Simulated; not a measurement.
# Te3As2 (Kalgoorlieite) (C2/m): band structure with PBEsol

Aim: the band structure of Te3As2 (Kalgoorlieite) with PBEsol.

Everything below comes from runs of the program. Logs are shortened: lines on timing, memory, paths and dates and some standing lists are left out, and cuts for length are marked.

## (1) The crystal as given

The structure is monoclinic, space group C2/m (No. 12). Conventional cell: a = 14.357 Å, b = 4.020 Å, c = 9.899 Å, α = 90.00°, β = 95.11°, γ = 90.00°. Te (site symmetry m) has 3 As at 2.76 to 2.82 Å as nearest neighbours. Te (site symmetry m) is surrounded by 3 As at 2.65 to 2.95 Å. Te (site symmetry m) has 3 As at 2.74 to 2.99 Å as nearest neighbours. As (site symmetry m) is surrounded by 3 Te at 2.65 to 2.74 Å. As (site symmetry m) has 6 Te at 2.76 to 2.99 Å as nearest neighbours.

## (2) Band structure, PBEsol

input.yaml reads:

```yaml
crystal:
  lattice:
    - [7.17865, -2.00995, 0.0]
    - [7.17865, 2.00995, 0.0]
    - [-0.8811692412, 0.0, 9.859702925]
  atoms:
    - { symbol: Te, position: [0.6256, 0.6256, 0.9645] }
    - { symbol: Te, position: [0.3744, 0.3744, 0.0355] }
    - { symbol: Te, position: [0.2223, 0.2223, 0.661] }
    - { symbol: Te, position: [0.7777, 0.7777, 0.339] }
    - { symbol: Te, position: [0.9711, 0.9711, 0.7132] }
    - { symbol: Te, position: [0.0289, 0.0289, 0.2868] }
    - { symbol: As, position: [0.3867, 0.3867, 0.5594] }
    - { symbol: As, position: [0.6133, 0.6133, 0.4406] }
    - { symbol: As, position: [0.7974, 0.7974, 0.8592] }
    - { symbol: As, position: [0.2026, 0.2026, 0.1408] }
hamiltonian:
  xc: pbesol
  pseudopotentials: { kind: paw }
kpoints:
  mp_grid: { grid: [7, 7, 3] }
  band_path:
    path:
      - [[0.0, 0.0, 0.0], [0.5, 0.5, -1.0], [0.0635098875, 0.0635098875, -1.3850471493], [0.5, 0.5, -0.5], [0.7327953914, 0.2672046086, -0.5]]
      - [[0.2672046086, -0.2672046086, 0.5], [0.0, 0.0, 0.5], [0.9364901125, 0.9364901125, 0.3850471493]]
      - [[0.5, 0.5, -1.0], [0.6937890436, 0.3062109564, -1.0]]
      - [[0.3062109564, -0.3062109564, 0.0], [0.0, 0.0, 0.0], [0.5, 0.0, -0.5]]
      - [[0.5, 0.0, 0.0], [0.0, 0.0, 0.0]]
    npoints: 10
scf:
  occupations: { method: fermi_dirac, width: 0.05 }
  n_extra_bands: 25
output:
  forces: true
  stress: true
  eigenvalues: true
  fatbands: true
  write_density: true
  write_potential: true
  elf: true
  volumetric_format: npy
```

Potentials or basis: built-in PAW.

The run is started by

```bash
> dft run input.yaml --threads 4 --pin off --max-ram 11264MiB --backend cpu --events-out ev --progress --plain --runs-dir out
```

Output:

```text
Warning: RAYON_NUM_THREADS=4 ignored (pool sized by the plan → 4); use --threads N
scf.n_extra_bands = 25 over 78 filled bands (N_el = 156.0): the run solves 103 bands
Engine: dft, aarch64-unknown-linux-gnu
Pseudopotentials: kind: paw
Pseudopotential: Te, paw, valence charge 16, recommended cutoff 420 eV (normal), Te.paw
Pseudopotential: As, paw, valence charge 15, recommended cutoff 420 eV (normal), As.paw
Functional definition: PBEsol
  exchange = pbesol_x
  correlation = pbesol_c
Crystal: 10 atoms, lattice volume = 284.526 Å³
Basis set: ecut = 420 eV, 5571 PW (Γ), exchange–correlation on 100×100×144 points (8 copies of the dense FFT grid, shifted against one another)
Bands: 103, of which v1, the nominal top of the filled ones, is band 78 counted from 1 (77 counted from 0)
[... 54 lines left out ...]
  atom   6  Te     0.07517162     0.00000000    -0.10301046
  atom   7  As    -0.00707725     0.00000000    -0.15741683
  atom   8  As     0.00707725     0.00000000     0.15741683
  atom   9  As     0.02971351     0.00000000    -0.09599655
  atom  10  As    -0.02971351     0.00000000     0.09599655
  max |Σ_I F_I| component: 1.39e-17 eV/Å
--- Stress (GPa, compression-positive) ---
       -0.763679       0.000000      -0.228545
        0.000000      -0.651980       0.000000
       -0.228545       0.000000      -0.855167
  P = ⅓ Tr σ = -0.7569 GPa (-7.569 kbar)
--- Band table (eV; the first three rows and the last of 44) ---
  k-point 0: bands = ["-27.7165", "-27.7165", "-27.7112", "-27.7112", "-27.6206", "-27.6205", "-27.6074", "-27.6073", "-27.5997", "-27.5995", "-27.5813", "-27.5813", "-27.5755", "-27.5734", "-27.5516", "-27.5506", "-27.5367", "-27.5298", "-27.5256", "-27.5247", "-27.5190", "-27.5186", "-27.5157", "-27.5151", "-27.5110", "-27.5107", "-27.4755", "-27.4738", "-27.4724", "-27.4717", "-26.9929", "-26.9926", "-26.9905", "-26.9904", "-26.9578", "-26.9577", "-26.9526", "-26.9522", "-26.9510", "-26.9506", "-26.9485", "-26.9466", "-26.9430", "-26.9425", "-26.9381", "-26.9373", "-26.9366", "-26.9365", "-26.9319", "-26.9314", "-4.8069", "-3.8340", "-3.7246", "-2.4953", "-2.1153", "-1.9578", "-0.6054", "0.0747", "0.1815", "0.8708", "3.4182", "5.3920", "5.4002", "5.5143", "5.7776", "6.2284", "6.2546", "6.7030", "6.8028", "7.1178", "7.2710", "7.9534", "8.3580", "8.4163", "8.4818", "8.5367", "8.7021", "8.7085", "10.2218", "10.4761", "10.7506", "10.9500", "10.9573", "11.0189", "11.1054", "11.2492", "11.3837", "11.6675", "12.0021", "12.7031", "12.7108", "14.6135", "14.9277", "15.0043", "15.5401", "15.8342", "16.4387", "16.6487", "16.6501", "16.8245", "16.8419", "16.8852", "17.6388"]
  k-point 1: bands = ["-27.7165", "-27.7165", "-27.7112", "-27.7112", "-27.6206", "-27.6205", "-27.6074", "-27.6073", "-27.5997", "-27.5995", "-27.5813", "-27.5813", "-27.5755", "-27.5734", "-27.5516", "-27.5506", "-27.5367", "-27.5298", "-27.5256", "-27.5247", "-27.5190", "-27.5186", "-27.5157", "-27.5151", "-27.5110", "-27.5107", "-27.4756", "-27.4737", "-27.4724", "-27.4717", "-26.9929", "-26.9926", "-26.9905", "-26.9904", "-26.9578", "-26.9577", "-26.9526", "-26.9522", "-26.9513", "-26.9500", "-26.9488", "-26.9466", "-26.9430", "-26.9425", "-26.9382", "-26.9373", "-26.9366", "-26.9365", "-26.9319", "-26.9315", "-4.6803", "-4.3109", "-3.3279", "-2.4612", "-2.0694", "-1.8550", "-1.0397", "-0.2214", "0.5951", "1.0406", "3.6568", "4.3695", "5.3435", "5.8857", "5.9865", "6.1626", "6.5128", "6.6326", "6.7145", "7.3842", "7.5626", "7.9246", "8.0551", "8.1405", "8.4705", "8.8733", "8.8783", "9.1389", "9.5834", "10.3175", "10.3583", "10.6066", "10.7504", "11.0869", "11.4157", "11.4644", "11.7147", "11.7628", "11.9754", "12.4104", "13.1430", "13.9581", "14.8737", "15.1787", "15.8018", "15.8544", "16.2127", "16.2298", "16.8574", "16.9731", "17.2763", "17.3178", "17.5955"]
  k-point 2: bands = ["-27.7162", "-27.7161", "-27.7105", "-27.7104", "-27.6207", "-27.6207", "-27.6073", "-27.6072", "-27.5998", "-27.5995", "-27.5814", "-27.5813", "-27.5754", "-27.5736", "-27.5517", "-27.5508", "-27.5362", "-27.5298", "-27.5257", "-27.5248", "-27.5190", "-27.5185", "-27.5155", "-27.5150", "-27.5105", "-27.5103", "-27.4755", "-27.4739", "-27.4718", "-27.4711", "-26.9929", "-26.9926", "-26.9910", "-26.9909", "-26.9578", "-26.9576", "-26.9533", "-26.9529", "-26.9507", "-26.9502", "-26.9484", "-26.9467", "-26.9431", "-26.9427", "-26.9383", "-26.9372", "-26.9370", "-26.9363", "-26.9317", "-26.9313", "-4.6389", "-3.6956", "-3.5800", "-2.3486", "-2.0686", "-1.8259", "-0.7951", "-0.0465", "0.0884", "0.8018", "3.6024", "4.8910", "5.0183", "5.2982", "5.5232", "5.6001", "5.8618", "6.1273", "6.4532", "7.2899", "7.5504", "7.8085", "7.9577", "8.1604", "8.4320", "8.6226", "8.8001", "9.0703", "10.2791", "10.4649", "10.5580", "10.8701", "11.0405", "11.1432", "11.4319", "11.5362", "11.9081", "12.1240", "12.3359", "12.4163", "13.4699", "14.4607", "14.8515", "14.9872", "15.2222", "15.3490", "15.8899", "16.2560", "16.7930", "17.0201", "17.1429", "17.4701", "17.5342"]
  k-point 43: bands = ["-27.7162", "-27.7161", "-27.7105", "-27.7104", "-27.6208", "-27.6207", "-27.6068", "-27.6065", "-27.6001", "-27.5998", "-27.5815", "-27.5815", "-27.5755", "-27.5737", "-27.5517", "-27.5508", "-27.5338", "-27.5323", "-27.5266", "-27.5239", "-27.5197", "-27.5177", "-27.5154", "-27.5150", "-27.5106", "-27.5103", "-27.4755", "-27.4739", "-27.4718", "-27.4711", "-26.9928", "-26.9927", "-26.9911", "-26.9908", "-26.9577", "-26.9576", "-26.9532", "-26.9529", "-26.9513", "-26.9501", "-26.9481", "-26.9467", "-26.9430", "-26.9428", "-26.9383", "-26.9372", "-26.9370", "-26.9363", "-26.9316", "-26.9313", "-4.3403", "-4.0287", "-3.5142", "-2.4642", "-2.2866", "-1.8292", "-1.0374", "-0.2829", "0.8001", "1.3412", "4.3996", "4.5802", "4.8301", "5.3115", "5.4999", "5.7444", "6.1005", "6.2345", "6.6220", "6.8163", "6.9465", "7.1985", "7.3813", "7.6641", "8.1793", "8.3056", "8.5737", "8.6373", "10.3979", "10.4190", "10.6558", "10.8481", "11.1737", "11.4902", "11.6254", "11.8103", "11.9689", "12.4462", "13.1989", "13.6248", "13.7706", "14.1929", "14.2797", "14.4647", "15.2099", "15.7695", "16.3019", "16.7045", "17.3631", "17.6304", "17.6458", "17.7213", "17.8220"]
```

Wall time 65 s (4 threads of Arm Neoverse V2, shared host); peak memory 2.2 GiB.

What came out:

* Free energy: -60661.2710 eV
* Pressure: -0.8 GPa
* Largest force: 0.158 eV/Å
* Band gap on the k mesh: 0.43 eV, indirect (least direct gap 0.44 eV)
* Band gap along the path: 0.40 eV, indirect (least direct gap 0.49 eV)

Forces in eV/Å, atoms in the order of the input:
```
Te   0.038  0.000  0.001
Te  -0.038  0.000 -0.001
Te  -0.103  0.000  0.037
Te   0.103  0.000 -0.037
Te  -0.075  0.000  0.103
Te   0.075  0.000 -0.103
As  -0.007  0.000 -0.157
As   0.007  0.000  0.157
As   0.030  0.000 -0.096
As  -0.030  0.000  0.096
```

Stress tensor (GPa, compression positive):
```
-0.76  0.00 -0.23
 0.00 -0.65  0.00
-0.23  0.00 -0.86
```

Levels at the corners of the path, in eV from the valence-band top:
```csv
point,band 75,band 76,band 77,band 78,band 79,band 80,band 81,band 82
Γ,-0.65,-0.59,-0.43,-0.42,1.09,1.35,1.62,1.82
Y,-0.89,-0.88,-0.67,-0.53,0.44,0.72,1.64,1.68
F,-0.79,-0.33,-0.24,0.00,0.49,1.05,1.16,1.38
L,-0.60,-0.32,-0.25,-0.13,0.40,0.49,0.93,1.50
I,-1.17,-0.98,-0.65,-0.63,1.02,1.02,1.39,1.69
I1,-1.17,-0.98,-0.65,-0.63,1.02,1.02,1.39,1.69
Z,-0.50,-0.32,-0.21,-0.19,0.75,0.83,1.19,1.35
F1,-0.79,-0.33,-0.24,0.00,0.49,1.05,1.16,1.38
Y,-0.89,-0.88,-0.67,-0.53,0.44,0.72,1.64,1.68
X1,-1.51,-1.26,-1.24,-0.41,0.86,1.87,2.07,2.24
X,-1.51,-1.26,-1.24,-0.41,0.86,1.87,2.07,2.24
Γ,-0.65,-0.59,-0.43,-0.42,1.09,1.35,1.62,1.82
N,-1.20,-0.83,-0.82,-0.36,0.85,0.91,1.40,1.78
M,-1.23,-1.16,-0.80,-0.77,1.00,1.48,1.51,2.05
Γ,-0.65,-0.59,-0.43,-0.42,1.09,1.35,1.62,1.82
```

Caveat: spin-orbit coupling is left out, which moves the levels of the heavy elements; the PAW data sets come from PBE, with cores solved anew for the run's functional, which leaves a small shift of forces and pressure. PBEsol gaps usually lie below the measured ones, often by a third to a half.
